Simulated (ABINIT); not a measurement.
# HfPbO3 (Pm-3m) in ABINIT: further runs

One crystal, HfPbO3, is run at these levels: LDA, PBEsol; tasks: band structure.

Everything below comes from runs of ABINIT 10.8.3 (patched build). Logs are shortened: lines on timing, memory, paths and dates and some standing lists are left out, and cuts for length are marked. The log counts tension as positive stress, the text compression.

## Step 1: Starting point

It takes space group Pm-3m (No. 221, cubic). The conventional cell has a = 4.155 Å, b = 4.155 Å, c = 4.155 Å, α = 90.00°, β = 90.00°, γ = 90.00°. Pb (site symmetry m-3m) is surrounded by 12 O at 2.94 Å. Hf (site symmetry m-3m) has 6 O at 2.08 Å as nearest neighbours. Around O (site symmetry 4/mmm) lie 2 Hf at 2.08 Å.

The cell comes from a database or a generator and needn't be the stable form of this composition.

## Step 2: Band structure, LDA

File run.abi:

```
ndtset 2

pp_dirpath "./"
pseudos "Pb.LDA_PW-JTH.xml, Hf.LDA_PW-JTH.xml, O.LDA_PW-JTH.xml"

acell 3*1.0
rprim
     7.8527210061     0.0000000000     0.0000000000
     0.0000000000     7.8527210061     0.0000000000
     0.0000000000     0.0000000000     7.8527210061
ntypat 3
znucl 82 72 8
natom 5
typat 1 2 3 3 3
xred
     0.0000000000     0.0000000000     0.0000000000
     0.5000000000     0.5000000000     0.5000000000
     0.5000000000     0.5000000000     0.0000000000
     0.5000000000     0.0000000000     0.5000000000
     0.0000000000     0.5000000000     0.5000000000

ecut 23.0
pawecutdg 45.0

ixc 7

occopt 3
tsmear 0.05 eV

nstep 100

iomode 3
prtwf 0
prteig 0
prtebands 0
enunit 1
prtden1 1

kptopt1 1
ngkpt1 7 7 7
nshiftk1 1
shiftk1 0.0 0.0 0.0
nband1 27
tolvrs1 1.0e-9

iscf2 -2
getden2 1
nband2 33
nbdbuf2 4
tolwfr2 1.0e-11
kptopt2 -5
ndivsm2 5
prteig2 1
prtvol2 -3
kptbounds2
     0.0000000000     0.0000000000     0.0000000000
     0.0000000000     0.5000000000     0.0000000000
     0.5000000000     0.5000000000     0.0000000000
     0.0000000000     0.0000000000     0.0000000000
     0.5000000000     0.5000000000     0.5000000000
     0.0000000000     0.5000000000     0.0000000000
```

Potentials or basis: JTH PAW LDA v2.0.

The run is started by

```
$ abinit run.abi > log 2>&1
```

run.abo:

```text
.Version 10.8.3 of ABINIT
 DATASET    1 : space group Pm -3 m (#221); Bravais cP (primitive cubic)
================================================================================
 Values of the parameters that define the memory need for DATASET  1.
     intxc =       0    ionmov =       0      iscf =      17    lmnmax =      18
     lnmax =       6     mgfft =      36  mpssoang =       3    mqgrid =    3001
     natom =       5  nloc_mem =       2    nspden =       1   nspinor =       1
    nsppol =       1      nsym =      48    n1xccc =       1    ntypat =       3
    occopt =       3   xclevel =       1
       mpw =        2566          nfft =       46656          nkpt =          20
 PAW method is used; the additional fine FFT grid is defined by:
   mgfftf=        48    nfftf =    110592
================================================================================
================================================================================

 DATASET    2 : space group Pm -3 m (#221); Bravais cP (primitive cubic)
================================================================================
 Values of the parameters that define the memory need for DATASET  2.
     intxc =       0    ionmov =       0      iscf =      -2    lmnmax =      18
     lnmax =       6     mgfft =      36  mpssoang =       3    mqgrid =    3001
     natom =       5  nloc_mem =       2    nspden =       1   nspinor =       1
    nsppol =       1      nsym =      48    n1xccc =       1    ntypat =       3
    occopt =       3   xclevel =       1
       mpw =        2569          nfft =       46656          nkpt =          34
 PAW method is used; the additional fine FFT grid is defined by:
   mgfftf=        48    nfftf =    110592
================================================================================
================================================================================

--------------------------------------------------------------------------------
------------- Echo of variables that govern the present computation ------------
--------------------------------------------------------------------------------
 -outvars: echo values of preprocessed input variables --------
            acell      1.0000000000E+00  1.0000000000E+00  1.0000000000E+00 Bohr
              amu      2.07200000E+02  1.78490000E+02  1.59994000E+01
             ecut      2.30000000E+01 Hartree
           enunit           1
           getden1          0
           getden2          1
             iscf1         17
             iscf2         -2
              ixc           7
           jdtset        1    2
           kptopt1          1
           kptopt2         -5
         kptrlatt        7    0    0      0    7    0      0    0    7
          kptrlen1     5.49690470E+01
          kptrlen2     3.00000000E+01
            natom           5
            nband1         27
            nband2         33
           nbdbuf1          0
           nbdbuf2          4
           ndtset           2
           ndivsm1          0
           ndivsm2          5
            ngfft          36      36      36
          ngfftdg          48      48      48
             nkpt1         20
             nkpt2         34
            nstep         100
             nsym          48
           ntypat           3
           occopt           3
        pawecutdg      4.50000000E+01 Hartree
        prtebands           0
           prteig1          0
           prteig2          1
           prtvol1          0
           prtvol2         -3
            prtwf           0
            rprim      7.8527210061E+00  0.0000000000E+00  0.0000000000E+00
                       0.0000000000E+00  7.8527210061E+00  0.0000000000E+00
                       0.0000000000E+00  0.0000000000E+00  7.8527210061E+00
           shiftk1     0.00000000E+00  0.00000000E+00  0.00000000E+00
           shiftk2     5.00000000E-01  5.00000000E-01  5.00000000E-01
          spgroup         221
           tolvrs1     1.00000000E-09
           tolvrs2     0.00000000E+00
           tolwfr1     0.00000000E+00
           tolwfr2     1.00000000E-11
           tsmear      1.83746611E-03 Hartree
            typat      1  2  3  3  3
           useylm           1
           xangst      0.0000000000E+00  0.0000000000E+00  0.0000000000E+00
                       2.0777404986E+00  2.0777404986E+00  2.0777404986E+00
                       2.0777404986E+00  2.0777404986E+00  0.0000000000E+00
                       2.0777404986E+00  0.0000000000E+00  2.0777404986E+00
[... 298 lines left out ...]
--------------------------------------------------------------------------------

================================================================================
 Non-SCF case, kpt    1 (  0.00000  0.00000  0.00000), residuals and eigenvalues=
  6.57E-12  8.63E-12  7.82E-12  9.93E-12  4.31E-12  7.47E-12  9.67E-12  4.43E-12
  9.43E-12  3.73E-12  6.85E-12  7.70E-12  6.78E-12  4.71E-12  6.13E-12  9.36E-12
  3.83E-12  6.65E-12  7.90E-12  4.61E-12  7.57E-12  7.35E-12  4.87E-12  3.98E-12
  3.94E-12  5.46E-12  9.42E-12  5.72E-12  3.38E-12  3.09E-12  8.43E-12  9.98E-12
  8.18E-12
 -2.1293E+00 -9.8160E-01 -9.8160E-01 -9.8160E-01 -5.4485E-01 -5.2055E-01
 -5.2055E-01 -5.0014E-01 -5.0014E-01 -5.0014E-01 -4.9246E-01 -4.9246E-01
 -1.5890E-01 -2.7335E-02 -2.7335E-02 -2.7335E-02  3.5958E-02  3.5958E-02
  3.5958E-02  5.4708E-02  5.4708E-02  5.4708E-02  2.2104E-01  2.2104E-01
  2.2104E-01  3.0497E-01  3.0497E-01  3.0497E-01  3.7713E-01  3.7713E-01
[... 383 lines left out ...]
  2.5160E-01  2.6173E-01  3.2823E-01  3.2954E-01  3.9647E-01  4.5562E-01
  4.8319E-01  5.4378E-01  5.5395E-01
 Non-SCF case, kpt   34 (  0.00000  0.50000  0.00000), residuals and eigenvalues=
  7.12E-12  9.52E-12  6.07E-12  4.97E-12  9.58E-12  7.82E-12  5.41E-12  9.74E-12
  3.60E-12  6.96E-12  5.69E-12  8.53E-12  8.18E-12  9.18E-12  3.37E-12  3.66E-12
  5.67E-12  3.98E-12  5.12E-12  7.39E-12  4.63E-12  3.45E-12  8.80E-12  4.68E-12
  9.60E-12  9.92E-12  3.03E-12  8.50E-12  9.04E-12  6.45E-12  3.12E-11  4.39E-06
  2.43E-06
 -2.1292E+00 -9.8650E-01 -9.8146E-01 -9.8146E-01 -5.3092E-01 -5.1138E-01
 -5.0580E-01 -5.0200E-01 -5.0090E-01 -5.0090E-01 -5.0006E-01 -4.8127E-01
 -1.8777E-01 -7.9353E-02 -2.0601E-02 -2.0601E-02  8.8471E-03  8.8471E-03
  2.7209E-02  5.3970E-02  5.3970E-02  6.9299E-02  1.5641E-01  2.2296E-01
  2.5908E-01  2.5908E-01  3.3107E-01  3.3107E-01  3.8744E-01  4.4930E-01
  4.7572E-01  5.3227E-01  5.5120E-01

--- !ResultsGS
iteration_state: {dtset: 2, }
comment   : Summary of ground state results
lattice_vectors:
- [  7.8527210,   0.0000000,   0.0000000, ]
- [  0.0000000,   7.8527210,   0.0000000, ]
- [  0.0000000,   0.0000000,   7.8527210, ]
lattice_lengths: [   7.85272,    7.85272,    7.85272, ]
lattice_angles: [ 90.000,  90.000,  90.000, ] # degrees, (23, 13, 12)
lattice_volume:   4.8423982E+02
convergence: {deltae:  0.000E+00, res2:  0.000E+00, residm:  9.973E-12, diffor:  0.000E+00, }
etotal    :  -1.60357949E+02
entropy   :   0.00000000E+00
fermie    :   1.19209128E-01
cartesian_stress_tensor: null
pressure_GPa: null
xred      :
- [  0.0000E+00,   0.0000E+00,   0.0000E+00, Pb]
- [  5.0000E-01,   5.0000E-01,   5.0000E-01, Hf]
- [  5.0000E-01,   5.0000E-01,   0.0000E+00,  O]
- [  5.0000E-01,   0.0000E+00,   5.0000E-01,  O]
- [  0.0000E+00,   5.0000E-01,   5.0000E-01,  O]
cartesian_forces: null
force_length_stats: {min: null, max: null, mean: null, }
...

 Integrated electronic density in atomic spheres:
 ------------------------------------------------
 Atom  Sphere_radius  Integrated_density
    1        2.40264         11.21228785
    2        2.41119          9.62691769
    3        1.41465          4.53626140
    4        1.41465          4.53626140
    5        1.41465          4.53626140

================================================================================

 ----iterations are completed or convergence reached----

 Mean square residual over all n,k,spin=   66.725E-13; max=  99.735E-13
 reduced coordinates (array xred) for    5 atoms
       0.000000000000      0.000000000000      0.000000000000
       0.500000000000      0.500000000000      0.500000000000
       0.500000000000      0.500000000000      0.000000000000
       0.500000000000      0.000000000000      0.500000000000
       0.000000000000      0.500000000000      0.500000000000

 cartesian coordinates (angstrom) at end:
    1      0.00000000000000     0.00000000000000     0.00000000000000
    2      2.07774049859414     2.07774049859414     2.07774049859414
    3      2.07774049859414     2.07774049859414     0.00000000000000
    4      2.07774049859414     0.00000000000000     2.07774049859414
    5      0.00000000000000     2.07774049859414     2.07774049859414
 length scales=  1.000000000000  1.000000000000  1.000000000000 bohr
              =  0.529177210544  0.529177210544  0.529177210544 angstroms
 Eigenvalues (   eV  ) for nkpt=  34  k points:
 kpt#   1, nband= 33, wtk=  1.00000, kpt=  0.0000  0.0000  0.0000 (reduced coord)
 -57.94029  -26.71070  -26.71070  -26.71070  -14.82620  -14.16484  -14.16484  -13.60941
 -13.60941  -13.60941  -13.40053  -13.40053   -4.32391   -0.74384   -0.74384   -0.74384
   0.97846    0.97846    0.97846    1.48867    1.48867    1.48867    6.01474    6.01474
   6.01474    8.29875    8.29875    8.29875   10.26222   10.26222   11.57430   11.57430
  12.01670
 kpt#   2, nband= 33, wtk=  1.00000, kpt=  0.0000  0.1000  0.0000 (reduced coord)
 -57.94023  -26.72382  -26.71036  -26.71036  -14.77899  -14.14876  -14.12826  -13.61142
 -13.61142  -13.60921  -13.41759  -13.38887   -4.41906   -0.72461   -0.72461   -0.67730
   0.90530    0.90530    0.95442    1.23048    1.46171    1.46171    6.01963    6.21639
   6.21639    7.72379    8.25636    8.25636   10.30493   10.65541   11.66213   11.81261
  12.51826
 kpt#   3, nband= 33, wtk=  1.00000, kpt=  0.0000  0.2000  0.0000 (reduced coord)
 -57.94004  -26.75765  -26.70935  -26.70935  -14.66710  -14.10257  -14.02401  -13.61662
 -13.61662  -13.60868  -13.46627  -13.34798   -4.64322   -0.74952   -0.67517   -0.67517
   0.70393    0.70393    0.89304    0.89340    1.43550    1.43550    6.03257    6.64349
   6.67935    6.67935    8.20271    8.20271   10.39724   11.43038   11.93104   12.14331
[... 173 lines left out ...]
   6.90126    7.29860    8.89247    8.90699   11.44189   12.84268   13.71499   14.96805
  15.04320
 kpt#  33, nband= 33, wtk=  1.00000, kpt=  0.0714  0.5000  0.0714 (reduced coord)
 -57.93948  -26.84346  -26.71333  -26.71320  -14.40698  -13.91728  -13.75062  -13.65637
 -13.61230  -13.60975  -13.59182  -13.10224   -5.13891   -2.15472   -0.75826   -0.38595
   0.04327    0.21847    0.89521    1.16028    1.36185    1.77400    4.48713    6.29295
   6.84648    7.12216    8.93162    8.96716   10.78846   12.39792   13.14837   14.79692
  15.07362
 kpt#  34, nband= 33, wtk=  1.00000, kpt=  0.0000  0.5000  0.0000 (reduced coord)
 -57.93956  -26.84401  -26.70679  -26.70679  -14.44703  -13.91523  -13.76365  -13.66020
 -13.63017  -13.63017  -13.60729  -13.09597   -5.10935   -2.15930   -0.56057   -0.56057
   0.24074    0.24074    0.74040    1.46860    1.46860    1.88572    4.25607    6.06700
   7.04983    7.04983    9.00882    9.00882   10.54270   12.22612   12.94508   14.48372
  14.99884

== END DATASET(S) ==============================================================
================================================================================

 -outvars: echo values of variables after computation  --------
            acell      1.0000000000E+00  1.0000000000E+00  1.0000000000E+00 Bohr
           etotal1    -1.6035794876E+02
            fcart1    -0.0000000000E+00 -0.0000000000E+00 -0.0000000000E+00
                      -0.0000000000E+00 -0.0000000000E+00 -0.0000000000E+00
                      -0.0000000000E+00 -0.0000000000E+00 -0.0000000000E+00
                      -0.0000000000E+00 -0.0000000000E+00 -0.0000000000E+00
                      -0.0000000000E+00 -0.0000000000E+00 -0.0000000000E+00
            rprim      7.8527210061E+00  0.0000000000E+00  0.0000000000E+00
                       0.0000000000E+00  7.8527210061E+00  0.0000000000E+00
                       0.0000000000E+00  0.0000000000E+00  7.8527210061E+00
           strten1     3.5400402494E-04  3.5400402494E-04  3.5400402494E-04
                       0.0000000000E+00  0.0000000000E+00  0.0000000000E+00
           xangst      0.0000000000E+00  0.0000000000E+00  0.0000000000E+00
                       2.0777404986E+00  2.0777404986E+00  2.0777404986E+00
                       2.0777404986E+00  2.0777404986E+00  0.0000000000E+00
                       2.0777404986E+00  0.0000000000E+00  2.0777404986E+00
                       0.0000000000E+00  2.0777404986E+00  2.0777404986E+00
             xred      0.0000000000E+00  0.0000000000E+00  0.0000000000E+00
                       5.0000000000E-01  5.0000000000E-01  5.0000000000E-01
                       5.0000000000E-01  5.0000000000E-01  0.0000000000E+00
                       5.0000000000E-01  0.0000000000E+00  5.0000000000E-01
                       0.0000000000E+00  5.0000000000E-01  5.0000000000E-01
 Calculation completed.
```

Wall time 3.1 min (1 thread of Arm Neoverse V2, shared host); peak memory 0.13 GiB.

What came out:

```yaml
Free_energy: -4363.5621 eV
Pressure: -10.4 GPa
Band_gap_on_the_k_mesh: 2.58 eV, indirect (least direct gap 2.74 eV)
Band_gap_along_the_path: 2.29 eV, indirect (least direct gap 2.37 eV)
Valence_electrons_inside_the_program's_atomic_spheres: Pb 11.21; Hf 9.63; O 4.54
```

Levels at the corners of the path, in eV from the valence-band top:
```tsv
point	band 18	band 19	band 20	band 21	band 22	band 23	band 24	band 25	band 26	band 27
Γ	-0.99	-0.99	-0.48	-0.48	-0.48	4.04	4.04	4.04	6.33	6.33
X	-1.73	-1.23	-0.50	-0.50	-0.09	2.29	4.10	5.08	5.08	7.04
M	-2.06	-2.06	-1.63	-1.04	0.00	4.22	4.36	4.36	6.36	6.36
Γ	-0.99	-0.99	-0.48	-0.48	-0.48	4.04	4.04	4.04	6.33	6.33
R	-3.85	-3.85	-0.03	-0.03	-0.03	5.61	5.61	5.61	7.84	7.84
X	-1.73	-1.23	-0.50	-0.50	-0.09	2.29	4.10	5.08	5.08	7.04
```

Caveat: spin-orbit coupling is left out, which as a rule narrows the gap of such compounds by several tenths of an eV; the mesh misses the band edges, which the band path finds closer together.

## Step 3: Band structure, PBEsol

Changes to run.abi since step 2:

```diff
@@ -3,3 +3,3 @@
 pp_dirpath "./"
-pseudos "Pb.LDA_PW-JTH.xml, Hf.LDA_PW-JTH.xml, O.LDA_PW-JTH.xml"
+pseudos "Pb.GGA_PBE-JTH.xml, Hf.GGA_PBE-JTH.xml, O.GGA_PBE-JTH.xml"
 
@@ -23,4 +23,5 @@
 pawecutdg 45.0
+pawxcdev 0
 
-ixc 7
+ixc -116133
```

Potentials or basis: JTH PAW PBE v2.0.

The run is started by

```
$ abinit run.abi > log 2>&1
```

Run time: 3.4 min. Hardware: 1 thread of Arm Neoverse V2, shared host; peak memory 0.17 GiB.

Results (log left out):

```yaml
Free_energy: -4349.7560 eV
Pressure: -5.5 GPa
Band_gap_on_the_k_mesh: 2.60 eV, indirect (least direct gap 2.75 eV)
Band_gap_along_the_path: 2.31 eV, indirect (least direct gap 2.38 eV)
Valence_electrons_inside_the_program's_atomic_spheres: Pb 11.21; Hf 9.61; O 4.54
```

Levels at the corners of the path, in eV from the valence-band top:
| point | band 19 | band 20 | band 21 | band 22 | band 23 | band 24 | band 25 | band 26 |
| --- | --- | --- | --- | --- | --- | --- | --- | --- |
| Γ | -0.99 | -0.48 | -0.48 | -0.48 | 4.11 | 4.11 | 4.11 | 6.40 |
| X | -1.23 | -0.50 | -0.50 | -0.07 | 2.31 | 4.17 | 5.14 | 5.14 |
| M | -2.05 | -1.59 | -1.04 | 0.00 | 4.29 | 4.40 | 4.40 | 6.43 |
| Γ | -0.99 | -0.48 | -0.48 | -0.48 | 4.11 | 4.11 | 4.11 | 6.40 |
| R | -3.84 | -0.03 | -0.03 | -0.03 | 5.67 | 5.67 | 5.67 | 7.91 |
| X | -1.23 | -0.50 | -0.50 | -0.07 | 2.31 | 4.17 | 5.14 | 5.14 |

Caveat: the PAW data sets were made with another functional, which shifts forces and pressure a little; spin-orbit coupling is left out, which as a rule narrows the gap of such compounds by several tenths of an eV; the mesh misses the band edges, which the band path finds closer together. A hybrid or GW would open this gap; PBEsol tends to underestimate it.
